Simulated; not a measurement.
**Calculated field gradients at the nuclei for MoS₂ under strain**

The cell is a COD entry, relaxed with PBE at fixed cell and then changed (z compressed by 2 %, ions relaxed).

```cif
data_structure
_symmetry_space_group_name_H-M 'P 1'
_symmetry_Int_Tables_number 1
_cell_length_a 6.2726
_cell_length_b 6.2726
_cell_length_c 6.2726
_cell_angle_alpha 29.207
_cell_angle_beta 29.207
_cell_angle_gamma 29.207
_cell_volume 51.99
loop_
_atom_site_label
_atom_site_type_symbol
_atom_site_fract_x
_atom_site_fract_y
_atom_site_fract_z
_atom_site_occupancy
Mo1 Mo 0.99999 0.99999 0.99999 1
S2 S 0.24670 0.24670 0.24670 1
S3 S 0.42001 0.42001 0.42001 1
```

Atoms are numbered from 1 in the order listed; like atoms form one site, named after its first atom.

Level of theory: DFT, PBE, plane waves and PAW, scalar-relativistic, collinear spin, 420 eV cutoff, Γ-centred 16×16×16 k-points, Fermi–Dirac smearing 0.02 eV. Start moments as typed (μB): 2 on each Mo, none on the rest.

V_zz is the principal component of the electric field gradient with the largest magnitude, η = (V_xx − V_yy)/V_zz and C_Q = eQV_zz/h.

Mo-97: I = 5/2, Q = 255.0 mb; S-33: I = 3/2, Q = -69.40 mb. Q values from Pyykkö, Mol. Phys. 116, 1328 (2018).

| site | atoms (order as listed) | first shell | V_xx, V_yy, V_zz (10²¹ V/m²) | η | C_Q (MHz) |
| --- | --- | --- | --- | --- | --- |
| Mo | 1 | 6 S at 2.40 Å | 3.73, 3.73, -7.46 | 0.00 | -46.0 |
| S2 | 2 | 3 Mo at 2.40 Å | 2.63, 2.63, -5.25 | 0.00 | 8.81 |
| S3 | 3 | 3 Mo at 2.40 Å | 2.50, 2.50, -5.00 | 0.00 | 8.39 |

An axis of threefold or higher order runs through Mo, S2 and S3, so V_zz lies along it and η is zero.

Without spin–orbit coupling (the program notes it for Mo) the gradients can shift by some per cent, and by up to a factor of two, as the program warns. The start moments die out, and the run ends without spin.

The relaxation (4 steps) took 3.5 min of wall time (3.5 min of CPU time) and 1.2 GiB at its peak, on 1 thread of Intel Xeon Platinum 8488C (Sapphire Rapids) (x86_64; 16 cores open to the job, memory cap 3.0 GiB, no GPU), a shared host with a load of 0.4 a core.
